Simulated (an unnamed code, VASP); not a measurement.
# Cross-check of Sn8HO16 between VASP and the unnamed code, part 2 of 3

Aim: how closely do two programs agree when they are given the same cell, functional and k mesh? The structure shown is the start of the unnamed-code relaxation below; VASP solves that cell, so the two are compared at the walk's first step.

VASP 6.6.1 and the unnamed code.

So far: Set-up; the unnamed code: relaxation, PBE.

## (3) VASP: single point, PBE, start cell, pair 1

Level of this step: PBE; plane waves and PAW (Sn_d, O, H) (VASP).

The same cell, functional, mesh and smearing now go to VASP, with its own data sets.

Lines of VASP's logs that name or quote its potential files are left out.

INCAR reads:

```
SYSTEM = Sn8HO16
PREC = Accurate
ENCUT = 520
EDIFF = 1E-06
NELM = 120
ISMEAR = -1
SIGMA = 0.02
LREAL = .FALSE.
ALGO = Normal
GGA = PE
NELECT = 208
NBANDS = 124
LORBIT = 11
LWAVE = .FALSE.
LCHARG = .FALSE.
ISIF = 2
LASPH = .TRUE.
GGA_COMPAT = .FALSE.
EFERMI = MIDGAP
KPAR = 4
```

POSCAR reads:

```
Sn8HO16
1.0
    0.0000000000      0.0000000000     -6.3730000000
    4.7380000000      4.7380000000     -3.1865000000
    4.7380000000     -4.7380000000     -3.1865000000
Sn O H
8 16 1
Direct
    0.0000000000      0.5000000000      0.0000000000
    0.5000000000      0.5000000000      0.0000000000
    0.0000000000      0.0000000000      0.5000000000
    0.5000000000      0.0000000000      0.5000000000
    0.5000000000      0.0000000000      0.0000000000
    0.0000000000      0.0000000000      0.0000000000
    0.5000000000      0.5000000000      0.5000000000
    0.0000000000      0.5000000000      0.5000000000
    0.8464499789      0.5000000000      0.3071000422
    0.3464499789      0.5000000000      0.3071000422
    0.8464499789      0.0000000000      0.8071000422
    0.3464499789      0.0000000000      0.8071000422
    0.1535500211      0.6928999578      0.0000000000
    0.6535500211      0.6928999578      0.0000000000
    0.1535500211      0.1928999578      0.5000000000
    0.6535500211      0.1928999578      0.5000000000
    0.1535500211      0.5000000000      0.6928999578
    0.6535500211      0.5000000000      0.6928999578
    0.1535500211      0.0000000000      0.1928999578
    0.6535500211      0.0000000000      0.1928999578
    0.3464499789      0.3071000422      0.0000000000
    0.8464499789      0.3071000422      0.0000000000
    0.3464499789      0.8071000422      0.5000000000
    0.8464499789      0.8071000422      0.5000000000
    0.0504900918      0.1447999156      0.7748400169
```

KPOINTS reads:

```
Automatic mesh
0
Gamma
2 2 2
0 0 0
```

Potentials, in the order of the species: Sn_d, O and H (PBE family, release 64).

Command:

```sh
mpirun -np 4 vasp_std
```

Numbers of over 12 decimals in the logs are rounded to 6 here.

What it wrote:

```text
[banner, memory and clock lines left out]
running    4 mpi-ranks, on    1 nodes
 distrk:  each k-point on    1 cores,    4 groups
 distr:  one band on    1 cores,    1 groups

 POSCAR found type information on POSCAR SnO H
 POSCAR found :  3 types and      25 ions
|                                                                             |
|               ----> ADVICE to this user running VASP <----                  |
|                                                                             |
|     You have a (more or less) 'large supercell' and for larger cells it     |
|     might be more efficient to use real-space projection operators.         |
|     Therefore, try LREAL= Auto in the INCAR file.                           |
|     Mind: For very accurate calculation, you might also keep the            |
|     reciprocal projection scheme (i.e. LREAL=.FALSE.).                      |
|                                                                             |

 LDA part: xc-table for (Slater+PW92), standard interpolation
 POSCAR, INCAR and KPOINTS ok, starting setup
 FFT: planning ... GRIDC
 FFT: planning ... GRID_SOFT
 FFT: planning ... GRID
 WAVECAR not read
 entering main loop
       N       E                     dE             d eps       ncg     rms          rms(c)
DAV:   1     0.390665265843E+04    0.39067E+04   -0.87389E+04  2224   0.268E+03
DAV:   2     0.840264785527E+03   -0.30664E+04   -0.29068E+04  2000   0.860E+02
DAV:   3    -0.748117975862E+02   -0.91508E+03   -0.87408E+03  2184   0.326E+02
DAV:   4    -0.175580940632E+03   -0.10077E+03   -0.98569E+02  2312   0.120E+02
DAV:   5    -0.179848407954E+03   -0.42675E+01   -0.42232E+01  2264   0.247E+01BRMIX: very serious problems
 the old and the new charge density differ
 old charge density:   209.00000 new  208.00000
BRMIX: very serious problems
 the old and the new charge density differ
 old charge density:   209.00000 new  208.00000
BRMIX: very serious problems
 the old and the new charge density differ
 old charge density:   209.00000 new  208.00000
BRMIX: very serious problems
 the old and the new charge density differ
 old charge density:   209.00000 new  208.00000
    0.312E+01
DAV:   6    -0.155932040115E+03    0.23916E+02   -0.83977E+01  3000   0.678E+01    0.115E+01
DAV:   7    -0.156590152309E+03   -0.65811E+00   -0.10297E+01  2200   0.985E+00    0.675E+00
DAV:   8    -0.156539599487E+03    0.50553E-01   -0.12105E+00  2744   0.637E+00    0.168E+00
DAV:   9    -0.156478437119E+03    0.61162E-01   -0.24707E-01  2824   0.381E+00    0.352E-01
DAV:  10    -0.156483144336E+03   -0.47072E-02   -0.57925E-02  2920   0.102E+00    0.280E-01
DAV:  11    -0.156483544126E+03   -0.39979E-03   -0.56520E-03  2528   0.411E-01    0.160E-01
DAV:  12    -0.156483847035E+03   -0.30291E-03   -0.17020E-03  2648   0.173E-01    0.421E-02
DAV:  13    -0.156483852236E+03   -0.52009E-05   -0.20202E-04  2808   0.900E-02    0.231E-02
DAV:  14    -0.156483848938E+03    0.32981E-05   -0.59219E-05  2432   0.369E-02    0.664E-03
DAV:  15    -0.156483849921E+03   -0.98336E-06   -0.13759E-05  2064   0.138E-02    0.579E-03
DAV:  16    -0.156483849665E+03    0.25666E-06   -0.61489E-07  1272   0.603E-03
   1 F= -.15648385E+03 E0= -.15648385E+03  d E =-.748153E-08
```

Hardware: 4 MPI ranks of Intel Xeon 6975P-C (Granite Rapids), shared host.

From OUTCAR (step 3):

```text
NELECT = 208

 ion  position               nearest neighbor table
   1  0.000  0.500  0.000-  14 2.05  21 2.05  13 2.05  22 2.05   9 2.06  17 2.06   2 3.19   2 3.19
                             8 3.71   7 3.71   8 3.71   5 3.71   6 3.71   6 3.71   5 3.71   7 3.71
   2  0.500  0.500  0.000-  13 2.05  22 2.05  21 2.05  14 2.05  10 2.06  18 2.06   1 3.19   1 3.19
                             7 3.71   7 3.71   8 3.71   5 3.71   6 3.71   5 3.71   6 3.71   8 3.71
   3  0.000  0.000  0.500-  16 2.05  23 2.05  15 2.05  24 2.05  11 2.06  19 2.06   4 3.19   4 3.19
                             8 3.71   5 3.71   6 3.71   7 3.71   8 3.71   6 3.71   5 3.71   7 3.71
   4  0.500  0.000  0.500-  15 2.05  24 2.05  23 2.05  16 2.05  12 2.06  20 2.06   3 3.19   3 3.19
                             7 3.71   5 3.71   6 3.71   7 3.71   8 3.71   5 3.71   6 3.71   8 3.71
   5  0.500  0.000  0.000-  11 2.05  19 2.05  12 2.05  20 2.05  14 2.06  21 2.06   6 3.19   6 3.19
                             2 3.71   3 3.71   4 3.71   1 3.71   2 3.71   1 3.71   3 3.71   4 3.71
   6  0.000  0.000  0.000-  25 1.79  20 2.05  12 2.05  11 2.05  19 2.05  22 2.06  13 2.06   5 3.19
                             5 3.19   3 3.71   3 3.71   4 3.71   1 3.71   2 3.71   2 3.71   4 3.71
   7  0.500  0.500  0.500-   9 2.05  17 2.05  10 2.05  18 2.05  16 2.06  23 2.06   8 3.19   8 3.19
                             2 3.71   1 3.71   2 3.71   3 3.71   4 3.71   1 3.71   3 3.71   4 3.71
   8  0.000  0.500  0.500-  10 2.05  18 2.05  17 2.05   9 2.05  15 2.06  24 2.06   7 3.19   7 3.19
                             1 3.71   1 3.71   2 3.71   3 3.71   4 3.71   2 3.71   4 3.71   3 3.71
   9  0.846  0.500  0.307-   7 2.05   8 2.05   1 2.06
  10  0.346  0.500  0.307-   8 2.05   7 2.05   2 2.06
  11  0.846  0.000  0.807-   5 2.05   6 2.05   3 2.06
  12  0.346  0.000  0.807-   6 2.05   5 2.05   4 2.06
  13  0.154  0.693  0.000-   2 2.05   1 2.05   6 2.06
  14  0.654  0.693  0.000-   1 2.05   2 2.05   5 2.06
  15  0.154  0.193  0.500-   4 2.05   3 2.05   8 2.06
  16  0.654  0.193  0.500-   3 2.05   4 2.05   7 2.06
  17  0.154  0.500  0.693-   7 2.05   8 2.05   1 2.06
  18  0.654  0.500  0.693-   8 2.05   7 2.05   2 2.06
  19  0.154  0.000  0.193-   5 2.05   6 2.05   3 2.06
  20  0.654  0.000  0.193-   6 2.05   5 2.05   4 2.06
  21  0.346  0.307  0.000-   1 2.05   2 2.05   5 2.06
  22  0.846  0.307  0.000-   2 2.05   1 2.05   6 2.06
  23  0.346  0.807  0.500-   3 2.05   4 2.05   7 2.06
  24  0.846  0.807  0.500-   4 2.05   3 2.05   8 2.06
  25  0.050  0.145  0.775-   6 1.79

  LATTYP: Found a body centered tetragonal cell.
 ALAT       =     9.4760000000
 C/A-ratio  =     0.6725411566

 Subroutine GETGRP returns: Found  1 space group operations
 (whereof  1 operations were pure point group operations)

The static configuration has the point symmetry C_1 .

 Found      8 irreducible k-points:

   k-points           NKPTS =      8   k-points in BZ     NKDIM =      8   number of bands    NBANDS=    124

   dimension x,y,z NGX =    48 NGY =   56 NGZ =   56
   dimension x,y,z NGXF=    96 NGYF=  112 NGZF=  112

   ENCUT  =  520.0 eV  38.22 Ry    6.18 a.u.  11.85 13.80 13.80*2*pi/ulx,y,z

 k-points in reciprocal lattice and weights: Automatic mesh
   0.00000000  0.00000000  0.00000000       0.125
   0.50000000  0.00000000  0.00000000       0.125
   0.50000000  0.50000000  0.00000000       0.125
   0.50000000  0.50000000  0.50000000       0.125
   0.50000000  0.00000000  0.50000000       0.125
   0.00000000  0.50000000  0.00000000       0.125
   0.00000000  0.00000000  0.50000000       0.125
   0.00000000  0.50000000  0.50000000       0.125

 average (electrostatic) potential at core
       1 -99.0839       2 -99.0824       3 -99.2066       4 -99.2357       5 -99.2964
       6 -99.4997       7 -98.9122       8 -99.0479       9 -67.5540      10 -67.5556
      11 -68.4261      12 -68.6749      13 -67.5165      14 -67.7180      15 -68.7545
      16 -67.6173      17 -67.5748      18 -67.5665      19 -67.6644      20 -67.6370
      21 -67.6206      22 -68.6907      23 -67.6194      24 -67.5379      25 -32.5780

 E-fermi :   6.5601

 k-point     1 :       0.0000    0.0000    0.0000
  band No.  band energies     occupation
    ...
    100       5.5100      2.00000
    101       5.5377      2.00000
    102       5.6098      2.00000
    103       5.6211      2.00000
    104       6.2202      2.00000
    105       6.9000      0.00000
    106       8.5595      0.00000
    107      11.0374      0.00000
    108      11.2214      0.00000
    109      12.4239      0.00000
    ...

 k-point     2 :       0.5000    0.0000    0.0000
  band No.  band energies     occupation
    ...
    100       5.5458      2.00000
    101       5.5715      2.00000
    102       5.5867      2.00000
    103       5.7570      2.00000
    104       5.7907      2.00000
    105       8.1899      0.00000
    106      10.5136      0.00000
    107      10.7052      0.00000
    108      11.5077      0.00000
    109      11.5531      0.00000
    ...

 k-point     3 :       0.5000    0.5000    0.0000
  band No.  band energies     occupation
    ...
    100       5.5061      2.00000
    101       5.5635      2.00000
    102       5.6270      2.00000
    103       5.7201      2.00000
    104       5.8152      2.00000
    105       8.1780      0.00000
    106      10.5077      0.00000
    107      10.7594      0.00000
    108      11.4864      0.00000
    109      11.5449      0.00000
    ...

  Total        6.6149798     11.5329627     14.3696699      0.1927493     -0.5285997     -0.0764471
  in kB       37.0403496     64.5784239     80.4624673      1.0792928     -2.9598758     -0.4280628
  external PRESSURE =      60.6937470 kB  Pullay stress =       0.0000000 kB

  energy-cutoff  :      520.00
  volume of cell :      286.13
      direct lattice vectors                 reciprocal lattice vectors
     0.000000000  0.000000000 -6.373000000    -0.105529759  0.000000000 -0.156911972
     4.738000000  4.738000000 -3.186500000     0.105529759  0.105529759  0.000000000
     4.738000000 -4.738000000 -3.186500000     0.105529759 -0.105529759  0.000000000

 POSITION                                       TOTAL-FORCE (eV/Angst)
 -----------------------------------------------------------------------------------
      2.36900      2.36900     -1.59325         0.561504      0.450819     -0.852041
      2.36900      2.36900     -4.77975         0.517825      0.438970      0.851412
      2.36900     -2.36900     -1.59325        -1.194591      0.025365      0.921829
      2.36900     -2.36900     -4.77975        -1.422520      0.194276     -0.957647
      0.00000      0.00000     -3.18650         0.919885     -0.748279     -0.186642
      0.00000      0.00000      0.00000         0.767424     -4.896022      0.294580
      4.73800      0.00000     -6.37300         0.059874      0.014449     -0.007743
      4.73800      0.00000     -3.18650         0.660501      0.973194      0.010120
      3.82404      0.91396     -7.96625        -0.394552      0.170188      0.038973
      3.82404      0.91396     -4.77975        -0.393410      0.173271     -0.042888
      3.82404     -3.82404     -7.96625        -0.326521      0.752689     -0.644972
      3.82404     -3.82404     -4.77975        -0.318670      0.953996      0.917867
      3.28296      3.28296     -3.18650         0.313673      0.434435     -0.017043
      3.28296      3.28296     -6.37300         0.167235      0.346230      0.030456
      3.28296     -1.45504     -3.18650         1.176124     -1.040067     -0.065004
      3.28296     -1.45504     -6.37300         0.173610      0.037254      0.021202
      5.65196     -0.91396     -4.77975         0.132821     -0.400371      0.197363
      5.65196     -0.91396     -7.96625         0.144655     -0.383290     -0.194443
      0.91396     -0.91396     -1.59325         0.116781      0.069824     -0.031570
      0.91396     -0.91396     -4.77975         0.160105      0.026125      0.030768
      1.45504      1.45504     -3.18650        -0.429851     -0.354908      0.020785
      1.45504      1.45504     -6.37300        -1.503346     -0.127869     -0.062417
      6.19304      1.45504     -6.37300         0.209598      0.021021     -0.014864
      6.19304      1.45504     -9.55950         0.030957     -0.220155      0.017254
      4.35725     -2.98513     -3.25221        -0.129109      3.088854     -0.275336
 -----------------------------------------------------------------------------------
    total drift:                                0.000101      0.000067     -0.000022

  FREE ENERGIE OF THE ION-ELECTRON SYSTEM (eV)
  ---------------------------------------------------
  free  energy   TOTEN  =      -156.4838496648 eV

  energy  without entropy=     -156.4838496573  energy(sigma->0) =     -156.48384966

 total charge
# of ion       s       p       d       tot
------------------------------------------
    1        0.872   1.089  10.382  12.343
    2        0.872   1.088  10.382  12.342
    3        0.873   1.091  10.383  12.347
    4        0.874   1.091  10.384  12.349
    5        0.873   1.082  10.377  12.332
    6        0.884   1.154  10.414  12.452
    7        0.870   1.088  10.382  12.340
    8        0.873   1.091  10.383  12.346
    9        1.559   3.509   0.000   5.068
   10        1.559   3.509   0.000   5.068
   11        1.570   3.489   0.000   5.058
   12        1.573   3.483   0.000   5.055
   13        1.558   3.511   0.000   5.069
   14        1.559   3.507   0.000   5.066
   15        1.572   3.480   0.000   5.052
   16        1.559   3.509   0.000   5.068
   17        1.559   3.512   0.000   5.071
   18        1.559   3.512   0.000   5.070
   19        1.559   3.511   0.000   5.069
   20        1.559   3.511   0.000   5.069
   21        1.559   3.510   0.000   5.069
   22        1.572   3.480   0.000   5.052
   23        1.559   3.510   0.000   5.069
   24        1.559   3.509   0.000   5.068
   25        0.348   0.022   0.000   0.370
--------------------------------------------------
tot         32.331  64.847  83.087 180.266

[... 3 further parts left out ...]
```

The run ends at a pressure of 6.07 GPa, with forces up to 5.0 eV/Å.

## (4) Comparison

Known differences besides the potentials themselves: the cutoff is 420 eV in the unnamed code and 520 eV in VASP. Total energies have different zeros and are not compared.

Forces on 10 of the 25 atoms, those with the largest forces and the largest differences (eV/Å; atoms numbered as in POSCAR):

| atom | unnamed code x, y, z | VASP x, y, z |
| --- | --- | --- |
| Sn3 | -1.178, 0.023, 0.914 | -1.195, 0.025, 0.922 |
| Sn4 | -1.404, 0.191, -0.949 | -1.423, 0.194, -0.958 |
| Sn6 | 0.765, -4.885, 0.294 | 0.767, -4.896, 0.295 |
| O11 | -0.313, 0.732, -0.644 | -0.327, 0.753, -0.645 |
| O12 | -0.307, 0.937, 0.919 | -0.319, 0.954, 0.918 |
| O15 | 1.160, -1.050, -0.065 | 1.176, -1.040, -0.065 |
| O16 | 0.150, 0.022, 0.021 | 0.174, 0.037, 0.021 |
| O21 | -0.410, -0.340, 0.020 | -0.430, -0.355, 0.021 |
| O22 | -1.489, -0.120, -0.062 | -1.503, -0.128, -0.062 |
| H25 | -0.134, 3.099, -0.279 | -0.129, 3.089, -0.275 |

The forces differ by 11 meV/Å r.m.s., which is 1.2 % of the r.m.s. force of 0.850 eV/Å (both taken over all components). The cell carries a charge of +1 e against a uniform background, so its pressure also hangs on how the neutralising background is counted, and in a defect's cell a gap may be the spacing between its levels.

## (5) the unnamed code: relaxation, PBE

The two programs are compared at the cell with which this relaxation starts, whose forces are those of its first step.

The structure compared here is the start of the unnamed-code relaxation; VASP solves that cell, so the two are compared at the walk's first step.

input.yaml reads:

```yaml
crystal:
  lattice:
    - [0.0, 0.0, -6.373]
    - [4.738, 4.738, -3.1865]
    - [4.738, -4.738, -3.1865]
  atoms:
    - { symbol: Sn, position: [0.0, 0.5, 0.0] }
    - { symbol: Sn, position: [0.5, 0.5, 0.0] }
    - { symbol: Sn, position: [0.0, 0.0, 0.5] }
    - { symbol: Sn, position: [0.5, 0.0, 0.5] }
    - { symbol: Sn, position: [0.5, 0.0, 0.0] }
    - { symbol: Sn, position: [0.0, 0.0, 0.0] }
    - { symbol: Sn, position: [0.5, 0.5, 0.5] }
    - { symbol: Sn, position: [0.0, 0.5, 0.5] }
    - { symbol: O, position: [0.84645, 0.5, 0.3071] }
    - { symbol: O, position: [0.34645, 0.5, 0.3071] }
    - { symbol: O, position: [0.84645, 0.0, 0.8071] }
    - { symbol: O, position: [0.34645, 0.0, 0.8071] }
    - { symbol: O, position: [0.15355, 0.6929, 0.0] }
    - { symbol: O, position: [0.65355, 0.6929, 0.0] }
    - { symbol: O, position: [0.15355, 0.1929, 0.5] }
    - { symbol: O, position: [0.65355, 0.1929, 0.5] }
    - { symbol: O, position: [0.15355, 0.5, 0.6929] }
    - { symbol: O, position: [0.65355, 0.5, 0.6929] }
    - { symbol: O, position: [0.15355, 0.0, 0.1929] }
    - { symbol: O, position: [0.65355, 0.0, 0.1929] }
    - { symbol: O, position: [0.34645, 0.3071, 0.0] }
    - { symbol: O, position: [0.84645, 0.3071, 0.0] }
    - { symbol: O, position: [0.34645, 0.8071, 0.5] }
    - { symbol: O, position: [0.84645, 0.8071, 0.5] }
    - { symbol: H, position: [0.75871, 0.51055, 0.45634] }
total_charge: 1
kpoints:
  mp_grid: { grid: [2, 2, 2] }
scf:
  lower_state_search: "off"
  occupations: { method: fermi_dirac, width: 0.02 }
hamiltonian:
  xc: pbe
output:
  efg: { contact_densities: true, quadrupole_moments_barn: { O: -0.02558 } }
  forces: true
relax:
  f_tol: 0.03
  max_steps: 35
```

Command:

```sh
dft run input.yaml --threads 2 --pin off --max-ram 5120MiB --backend cpu --events-out ev --progress --plain --runs-dir out
```

What it wrote:

```text
[...]
Crystal: 25 atoms, lattice volume = 286.130 Å³
Basis set: ecut = 420 eV, 5619 PW (Γ), exchange–correlation on 90×100×100 points (8 copies of the dense FFT grid, shifted against one another)
Bands: 129, of which v1, the nominal top of the filled ones, is band 104 counted from 1 (103 counted from 0)
Symmetry: 1 space group operations
[...]
k-points: 8
[...]
- { symbol: O, position: [0.673589, 0.677186, -0.018282] }
    - { symbol: O, position: [0.157937, 0.194957, 0.478435] }
    - { symbol: O, position: [0.668043, 0.194956, 0.478435] }
[...]
- { symbol: O, position: [0.337892, 0.290877, 0.037096] }
    - { symbol: O, position: [0.833508, 0.290877, 0.037097] }
    - { symbol: O, position: [0.335295, 0.803944, 0.531235] }
    - { symbol: O, position: [0.828896, 0.803946, 0.531236] }
    - { symbol: H, position: [0.759494, 0.705305, 0.275071] }
[key lines of the parts left out:]
SCF converged after 6 iterations
Free energy (F): -57298.454149 eV
Fermi energy:    10.096881 eV
```

Wall time 1.9 min (2 threads of Arm Neoverse V2, shared host); peak memory 0.83 GiB.

[end of part 2 of 3]

[Lines on the potential files, build, host, timing and source positions are cut from VASP's logs without a mark.]

[Logs are printed without paths, hosts, clocks, repeated set-up lines and the standing remarks that a program may print on its own settings, such as how far it seeks lower states.]

[Hosts, paths, dates, database ids (printed as entryN), source tags and the programs' standing remarks are cut or masked in the printed files.]

[VASP runs that did not converge can be left out without a line of their own.]
